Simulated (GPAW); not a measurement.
# Mg4Cd3 in GPAW: convergence with smearing width (eV)

Aim: find how far smearing width (eV) must go before the results for Mg4Cd3 settle, at PBE+D3(BJ). This setting moves, with any that are tied to it; all else stays.

Program: GPAW 26.7.0. These are calculated values, not measurements. Logs are shortened: lines on timing, memory, paths and dates and some standing lists are left out, and cuts for length are marked. The log counts tension as positive stress, the text compression.

**1. Starting point**

The cell holds a slab with vacuum, 7 atoms: a = 3.314 Å, b = 3.314 Å, c = 26.507 Å, α = 90.00°, β = 90.00°, γ = 90.00°.

**2. With smearing width (eV) 0.4**

run.py reads:

```python
import numpy as np
from ase import Atoms
from ase.calculators.mixing import SumCalculator
from ase.dft.bandgap import bandgap
from ase.io import write
from dftd3.ase import DFTD3
from gpaw import GPAW, PW

atoms = Atoms(['Mg', 'Cd', 'Mg', 'Cd', 'Mg', 'Cd', 'Mg'],
              cell=[[3.31428776, 0.0, 0.0],
                    [0.0, 3.31428776, 0.0],
                    [0.0, 0.0, 26.50661535]],
              scaled_positions=[[0.5, 0.5, 0.2829482339],
                                [0.0, 0.0, 0.3552988226],
                                [0.5, 0.5, 0.4276494113],
                                [0.0, 0.0, 0.5],
                                [0.5, 0.5, 0.5723505887],
                                [0.0, 0.0, 0.6447011774],
                                [0.5, 0.5, 0.7170517661]],
              pbc=True)
atoms.pbc = (True, True, False)

calc = GPAW(mode=PW(600),
            xc='PBE',
            kpts={'size': (8, 8, 1), 'gamma': True},
            occupations={'name': 'fermi-dirac', 'width': 0.4},
            setups={'Mg': '2'},
            nbands=-21,
            convergence={'density': 1e-05, 'energy': 1e-05},
            maxiter=150,
            poissonsolver={'dipolelayer': 'xy'},
            txt='gpaw.txt')
atoms.calc = SumCalculator([calc, DFTD3(method='pbe', damping='d3bj')])
energy = atoms.get_potential_energy()
forces = atoms.get_forces()
calc.write('gs.gpw')
write('result.traj', atoms)
print(f'Energy: {energy:.6f} eV')
print('Forces (eV/A):')
print(forces.round(4))
print('Fermi level:', round(calc.get_fermi_level(), 4), 'eV')
print(f'Gap: {bandgap(calc)[0]:.4f} eV, direct: {bandgap(calc, direct=True)[0]:.4f} eV')

v = calc.get_electrostatic_potential().mean(axis=(0, 1))
z = np.arange(len(v)) * atoms.cell[2, 2] / len(v)
ef = calc.get_fermi_level()
np.savetxt('planar.dat', np.c_[z, v], fmt='%.4f')
below, above = np.interp([1.5, atoms.cell[2, 2] - 1.5], z, v) - ef
print(f'Work functions: bottom {below:.4f} eV, top {above:.4f} eV')
print('Dipole moment:', *calc.get_dipole_moment().round(5), 'e A')
```

Potentials or basis: GPAW PAW data sets (gpaw-data 1.2.1), other valence, pw.

The run is started by

```bash
$ OMP_NUM_THREADS=1 python run.py
```

gpaw.txt:

```text
__  _  _
 | _ |_)|_||  |
 |__||  | ||/\| - 26.7.0

Input parameters:
  mode=PW(ecut=600.0),
  convergence={'density': 1e-05, 'energy': 1e-05},
  kpts=MonkhorstPack(size=(8, 8, 1), gamma=True),
  maxiter=150,
  nbands=-21,
  occupations=Occupations(name='fermi-dirac', width=0.4),
  poissonsolver=PoissonSolver(dipolelayer='xy'),
  setups={'Mg': '2'},
  xc=XC(name='PBE')

Diagonalizing LCAO Hamiltonian
Converting LCAO to pw mode
   .-------.
  /|       |
 * |       |
 | |       |
 | |       |
 | |       |
 | |       |
 | |       |
 | |       |
 | |       |
 | |  Mg   |
 | |       |
 | |       |
 | |       |
 Cd|       |
 | |  Mg   |
 | |       |
 | |       |
 Cd|       |
 | |       |
 | |  Mg   |
 | |       |
 | |       |
 Cd|       |
 | |       |
 | |  Mg   |
 | |       |
 | |       |
 | |       |
 | |       |
 | |       |
 | |       |
 | |       |
 | .-------.
 |/       /
 *-------*

Atoms  # Å, Bohr magnetons
|   | symbol |        x |        y |         z |    initial magnetic moments |
|---|--------|----------|----------|-----------|-----------------------------|
| 0 |     Mg | 1.657144 | 1.657144 |  7.500000 | ( 0.0000,  0.0000,  0.0000) |
| 1 |     Cd | 0.000000 | 0.000000 |  9.417769 | ( 0.0000,  0.0000,  0.0000) |
| 2 |     Mg | 1.657144 | 1.657144 | 11.335538 | ( 0.0000,  0.0000,  0.0000) |
| 3 |     Cd | 0.000000 | 0.000000 | 13.253308 | ( 0.0000,  0.0000,  0.0000) |
| 4 |     Mg | 1.657144 | 1.657144 | 15.171077 | ( 0.0000,  0.0000,  0.0000) |
| 5 |     Cd | 0.000000 | 0.000000 | 17.088846 | ( 0.0000,  0.0000,  0.0000) |
| 6 |     Mg | 1.657144 | 1.657144 | 19.006615 | ( 0.0000,  0.0000,  0.0000) |

Unit cell  # Å
| periodic |        x |        y |         z |   lengths |    angles |
|----------|----------|----------|-----------|-----------|-----------|
|      yes | 3.314288 | 0.000000 |  0.000000 |  3.314288 | 90.000000 |
|      yes | 0.000000 | 3.314288 |  0.000000 |  3.314288 | 90.000000 |
|       no | 0.000000 | 0.000000 | 26.506615 | 26.506615 | 90.000000 |

Number of symmetries: 16
Symmetry operations  # r_c * U_cc + t_c -> r_c
|    | kind |            matrix            |
|----|------|------------------------------|
|  0 |  E   |  1, 0, 0,  0, 1, 0,  0, 0, 1 |
|  1 |  σ   |  1, 0, 0,  0, 1, 0,  0, 0,-1 |
|  2 |  σ   |  1, 0, 0,  0,-1, 0,  0, 0, 1 |
|  3 |  C2  |  1, 0, 0,  0,-1, 0,  0, 0,-1 |
|  4 |  σ   |  0, 1, 0,  1, 0, 0,  0, 0, 1 |
|  5 |  C2  |  0, 1, 0,  1, 0, 0,  0, 0,-1 |
|  6 |  C4  |  0, 1, 0, -1, 0, 0,  0, 0, 1 |
|  7 |  S4  |  0, 1, 0, -1, 0, 0,  0, 0,-1 |
|  8 |  C4  |  0,-1, 0,  1, 0, 0,  0, 0, 1 |
|  9 |  S4  |  0,-1, 0,  1, 0, 0,  0, 0,-1 |
| 10 |  σ   |  0,-1, 0, -1, 0, 0,  0, 0, 1 |
| 11 |  C2  |  0,-1, 0, -1, 0, 0,  0, 0,-1 |
| 12 |  σ   | -1, 0, 0,  0, 1, 0,  0, 0, 1 |
| 13 |  C2  | -1, 0, 0,  0, 1, 0,  0, 0,-1 |
| 14 |  C2  | -1, 0, 0,  0,-1, 0,  0, 0, 1 |
| 15 |  i   | -1, 0, 0,  0,-1, 0,  0, 0,-1 |

BZ-sampling:
  Number of BZ points: 64
  Number of IBZ points: 15

  Monkhorst-Pack size: [8, 8, 1]
  Monkhorst-Pack shift: [0.0625, 0.0625, 0.0]

K-points  # in reciprocal-cell coordinates
|     |                                coordinates |     weight |
|-----|--------------------------------------------|------------|
|   0 | (  0.00000000,   0.00000000,   0.00000000) | 0.01562500 |
|   1 | (  0.12500000,   0.00000000,   0.00000000) | 0.06250000 |
|   2 | (  0.12500000,   0.12500000,   0.00000000) | 0.06250000 |
|   3 | (  0.25000000,   0.00000000,   0.00000000) | 0.06250000 |
|   4 | (  0.25000000,   0.12500000,   0.00000000) | 0.12500000 |
|   5 | (  0.25000000,   0.25000000,   0.00000000) | 0.06250000 |
|   6 | (  0.37500000,   0.00000000,   0.00000000) | 0.06250000 |
|   7 | (  0.37500000,   0.12500000,   0.00000000) | 0.12500000 |
|   8 | (  0.37500000,   0.25000000,   0.00000000) | 0.12500000 |
|   9 | (  0.37500000,   0.37500000,   0.00000000) | 0.06250000 |
| ... |                                            |            |
|  14 | (  0.50000000,   0.50000000,   0.00000000) | 0.01562500 |

Plane wave coefficients: 9775
Cutoff: 600.0 eV

Spin-components: 1 (collinear spins)
Bands:           43
Projectors:      30
Spin-degeneracy: 2
Datatype:        complex128

Parallelization:
  kpt:    1
  domain: 1
  band:   1

Density:
  Valence electrons: 44.0
  Components: 1
  Grid points: [ 20  20 150]
  Charge: 0.0  # |e|

Potential:
  Grid points: [ 20  20 150]

species:
  Mg:
    name:    Magnesium
    Z:       12.0
    valence: 2
    core:    10
    charge:  0.0  # [|e|]
    compensation charges:
      type: gauss
      rc: 0.32  # [Å]
      lmax: 2
    cutoffs:
      filter: 1.86  # [Å]
      core: 2.86  # [Å]
    projectors
    | kind |    occ | energy [eV] | rcut [Å] |
    |------|--------|-------------|----------|
    |   3s |  2.000 |      -4.705 |    1.005 |
    |   3p |  0.000 |      -1.330 |    1.058 |
    |    s |        |      22.506 |    1.005 |

    Using partial waves for Mg as LCAO basis

  Cd:
    name:    Cadmium
    Z:       48.0
    valence: 12
    core:    36
    charge:  0.0  # [|e|]
    compensation charges:
      type: gauss
      rc: 0.38  # [Å]
      lmax: 2
    cutoffs:
      filter: 2.12  # [Å]
      core: 2.62  # [Å]
    projectors
    | kind |    occ | energy [eV] | rcut [Å] |
    |------|--------|-------------|----------|
    |   5s |  2.000 |      -5.655 |    1.191 |
    |   5p |  0.000 |      -1.186 |    1.228 |
    |   4d | 10.000 |     -11.739 |    1.164 |
    |    s |        |      21.556 |    1.191 |
    |    p |        |      26.026 |    1.228 |
    |    d |        |      15.473 |    1.164 |

    Using partial waves for Cd as LCAO basis

Reference energy: -478317.934522  # eV

eigensolver:
  PPCG
  Converge bands: occupied
  niter=2

density mixing:
  MSR1-Mixer
  Pratt-step length: 0.05
  Maximum mixing coefficient: 0.75
  Old densities: 10
  SVD Regularization: 0.005
  Good broyden scale: 1.0
  Trust region scale: 1.0
  Backstep threshold: 4.0
  History deletion threshold: 6.0
  Fourier metric: weight=20.0, sigma=0.015

occupation numbers:
  Fermi-Dirac:
    width: 0.4000  # eV

<gpaw.new.pw.poisson.DipoleLayerPWPoissonSolver object>
xc functional:
  name: PBE with 2 nearest neighbor stencil

convergence criteria:
- Maximum integral of absolute [dens]ity change: 1e-05 electrons / valence electron
- Maximum [total energy] change in last 3 cyles: 1e-05 eV / valence electron
- Maximum integral of absolute [eigenst]ate change: 4e-08 eV^2 / valence electron
maximum number of iterations: 150

SCF iterations
|iter     | |      energy | eigst |  dens |
|---------|-|-------------|-------|-------|
|iter:   1| |   -8.746604 | -0.22 |       |
|iter:   2| |   -8.709640 | -2.03 | -1.19 |
|iter:   3| |  -12.499165 | -1.47 | -1.20 |
|iter:   4| |  -11.046833 | -1.40 | -0.96 |
|iter:   5| |   -8.571958 | -2.32 | -1.08 |
|iter:   6| |   -8.397268 | -3.11 | -1.58 |
|iter:   7| |   -8.385300 | -3.55 | -1.94 |
|iter:   8| |   -8.380232 | -4.24 | -2.29 |
|iter:   9| |   -8.380509 | -5.35 | -2.71 |
|iter:  10| |   -8.380639c| -6.25 | -3.47 |
|iter:  11| |   -8.380683c| -6.89 | -4.08 |
|iter:  12| |   -8.380684c| -7.90c| -4.69 |
|iter:  13| |   -8.380686c| -8.07c| -5.11c|

Converged in 13 steps
Energy contributions relative to reference atoms: (reference = -478317.934522)

Energy contributions:
  Kinetic:           9.719668
  Coulomb:          -0.194131
  Zero:              0.429736
  External:          0.000000
  Xc:              -17.588269
  Entropy:          -1.495380
  Spinorbit:         0.000000
  ----------------------------
  Free energy:      -9.128376
  Extrapolated:     -8.380686

dipole moment: (-33.082808, -33.082808, 0.000531)  # |e|*Ang

Fermi level: 1.201
Eigenvalues  # (at kpt = [0.000, 0.000, 0.000])
| band index |      eig [eV] | occ [0-2] |
|------------|---------------|-----------|
|          0 |        -8.091 |     2.000 |
|        ... |               |           |
|         14 |        -7.408 |     2.000 |
|         15 |        -6.890 |     2.000 |
|         16 |        -6.294 |     2.000 |
|         17 |        -5.355 |     2.000 |
|         18 |        -3.638 |     2.000 |
|         19 |        -2.277 |     2.000 |
[... 8 lines left out ...]
|         28 |         6.959 |     0.000 |
|         29 |         6.982 |     0.000 |
|        ... |               |           |
|         42 |        11.565 |     0.000 |

No gap
No difference between direct/indirect transitions
vacuum-level: 4.937  # V
Workfunctions: 3.736, 3.736 eV (top, bottom)

Forces  # eV/Ang
|       x |       y |        z |
|---------|---------|----------|
| 0.00000 | 0.00000 | -0.06586 |  # Mg   0
| 0.00000 | 0.00000 | -0.11687 |  # Cd   1
| 0.00000 | 0.00000 |  0.00438 |  # Mg   2
| 0.00000 | 0.00000 |  0.00000 |  # Cd   3
| 0.00000 | 0.00000 | -0.00438 |  # Mg   4
| 0.00000 | 0.00000 |  0.11687 |  # Cd   5
| 0.00000 | 0.00000 |  0.06586 |  # Mg   6

# Writing to gs.gpw (mode='')
```

stdout:

```text
Energy: -10.506780 eV
Forces (eV/A):
[[-0.     -0.      0.0197]
 [ 0.      0.     -0.0379]
 [-0.     -0.      0.0226]
 [ 0.      0.      0.    ]
 [-0.     -0.     -0.0226]
 [ 0.      0.      0.0379]
 [-0.     -0.     -0.0197]]
Fermi level: 1.2007 eV
Gap: 0.0000 eV, direct: 0.0000 eV
Work functions: bottom 3.7359 eV, top 3.7359 eV
Dipole moment: -33.08281 -33.08281 0.00053 e A
```

Run time: 3 min. Hardware: 1 thread of Intel Xeon at 2.50GHz (Skylake/Cascade Lake), shared host; peak memory 0.38 GiB.

Results:

```yaml
Free_energy: -11.2545 eV
Largest_force: 0.038 eV/Å
Band_gap_on_the_k_mesh: none (metal or under the smearing width)
Dispersion_energy_per_atom: -0.304 eV
Dipole_across_the_slab: 0.00 e·Å
Work_function_of_the_upper_face: 3.74 eV
Work_function_of_the_lower_face: 3.74 eV
```

**3. With smearing width (eV) 0.25**

run.py: that of step 2 with these lines changed.

```diff
@@ -25,3 +25,3 @@
             kpts={'size': (8, 8, 1), 'gamma': True},
-            occupations={'name': 'fermi-dirac', 'width': 0.4},
+            occupations={'name': 'fermi-dirac', 'width': 0.25},
             setups={'Mg': '2'},
```

Potentials or basis: GPAW PAW data sets (gpaw-data 1.2.1), other valence, pw.

The run is started by

```bash
$ OMP_NUM_THREADS=1 python run.py
```

Run time: 3 min. Hardware: 1 thread of Intel Xeon at 2.50GHz (Skylake/Cascade Lake), shared host; peak memory 0.38 GiB.

The run converged. Its results:

* Free energy: -10.8021 eV
* Largest force: 0.062 eV/Å
* Band gap on the k mesh: none (metal or under the smearing width)
* Dispersion energy per atom: -0.304 eV
* Dipole across the slab: 0.00 e·Å
* Work function of the upper face: 3.63 eV
* Work function of the lower face: 3.63 eV

**4. With smearing width (eV) 0.15**

run.py: that of step 3 with these lines changed.

```diff
@@ -25,3 +25,3 @@
             kpts={'size': (8, 8, 1), 'gamma': True},
-            occupations={'name': 'fermi-dirac', 'width': 0.25},
+            occupations={'name': 'fermi-dirac', 'width': 0.15},
             setups={'Mg': '2'},
```

The run is started by

```bash
$ OMP_NUM_THREADS=1 python run.py
```

Run time: 3.1 min. Hardware: 1 thread of Intel Xeon at 2.50GHz (Skylake/Cascade Lake), shared host; peak memory 0.38 GiB.

It converged, with:

- Free energy: -10.6185 eV
- Largest force: 0.082 eV/Å
- Band gap on the k mesh: none (metal or under the smearing width)
- Dispersion energy per atom: -0.304 eV
- Dipole across the slab: 0.00 e·Å
- Work function of the upper face: 3.58 eV
- Work function of the lower face: 3.58 eV

**5. With smearing width (eV) 0.1**

run.py: that of step 4 with these lines changed.

```diff
@@ -25,3 +25,3 @@
             kpts={'size': (8, 8, 1), 'gamma': True},
-            occupations={'name': 'fermi-dirac', 'width': 0.15},
+            occupations={'name': 'fermi-dirac', 'width': 0.1},
             setups={'Mg': '2'},
```

The run is started by

```bash
$ OMP_NUM_THREADS=1 python run.py
```

Wall time 3.2 min (1 thread of Intel Xeon at 2.50GHz (Skylake/Cascade Lake), shared host); peak memory 0.38 GiB.

It converged, with:

```yaml
Free_energy: -10.5591 eV
Largest_force: 0.091 eV/Å
Band_gap_on_the_k_mesh: none (metal or under the smearing width)
Dispersion_energy_per_atom: -0.304 eV
Dipole_across_the_slab: 0.00 e·Å
Work_function_of_the_upper_face: 3.57 eV
Work_function_of_the_lower_face: 3.57 eV
```

**6. With smearing width (eV) 0.05**

run.py: that of step 5 with these lines changed.

```diff
@@ -25,3 +25,3 @@
             kpts={'size': (8, 8, 1), 'gamma': True},
-            occupations={'name': 'fermi-dirac', 'width': 0.1},
+            occupations={'name': 'fermi-dirac', 'width': 0.05},
             setups={'Mg': '2'},
```

Potentials or basis: GPAW PAW data sets (gpaw-data 1.2.1), other valence, pw.

The run is started by

```bash
$ OMP_NUM_THREADS=1 python run.py
```

Wall time 3.2 min (1 thread of Intel Xeon at 2.50GHz (Skylake/Cascade Lake), shared host); peak memory 0.38 GiB.

The run converged. Its results:

- Free energy: -10.5208 eV
- Largest force: 0.091 eV/Å
- Band gap on the k mesh: none (metal or under the smearing width)
- Dispersion energy per atom: -0.304 eV
- Dipole across the slab: 0.00 e·Å
- Work function of the upper face: 3.57 eV
- Work function of the lower face: 3.57 eV

**7. With smearing width (eV) 0.02**

run.py: that of step 6 with these lines changed.

```diff
@@ -25,3 +25,3 @@
             kpts={'size': (8, 8, 1), 'gamma': True},
-            occupations={'name': 'fermi-dirac', 'width': 0.05},
+            occupations={'name': 'fermi-dirac', 'width': 0.02},
             setups={'Mg': '2'},
```

The run is started by

```bash
$ OMP_NUM_THREADS=1 python run.py
```

Run time: 3.2 min. Hardware: 1 thread of Intel Xeon at 2.50GHz (Skylake/Cascade Lake), shared host; peak memory 0.38 GiB.

The run converged. Its results:

```
Free energy                     : -10.5088 eV
Largest force                   : 0.076 eV/Å
Band gap on the k mesh          : none (metal or under the smearing width)
Dispersion energy per atom      : -0.304 eV
Dipole across the slab          : 0.00 e·Å
Work function of the upper face : 3.60 eV
Work function of the lower face : 3.60 eV
```

**8. Result**

```
smearing width (eV)  energy less the tightest run, at zero smearing (meV/atom)  largest force (eV/Å)  work function (eV)  SCF cycles  CPU time (s)  peak memory (GiB)
                0.4                                                      -0.09                 0.038               3.736          13           180               0.38
               0.25                                                      -1.26                 0.062               3.628          13           180               0.38
               0.15                                                      -1.12                 0.082               3.578          13           180               0.38
                0.1                                                      -0.55                 0.091               3.566          13           190               0.38
               0.05                                                      -0.17                 0.091               3.566          13           190               0.38
               0.02                                                       0.00                 0.076               3.597          14           190               0.38
```

Against the tightest run, the energy stays within 1 meV/atom from 0.1 on. Not settled before the last step: the largest force (to 0.005 eV/Å), the work function (to 0.02 eV). Narrower smearing needs a denser k mesh, so at a fixed mesh the narrowest width isn't the most accurate. The tightest run that finished is the yardstick and may itself not be fully converged.
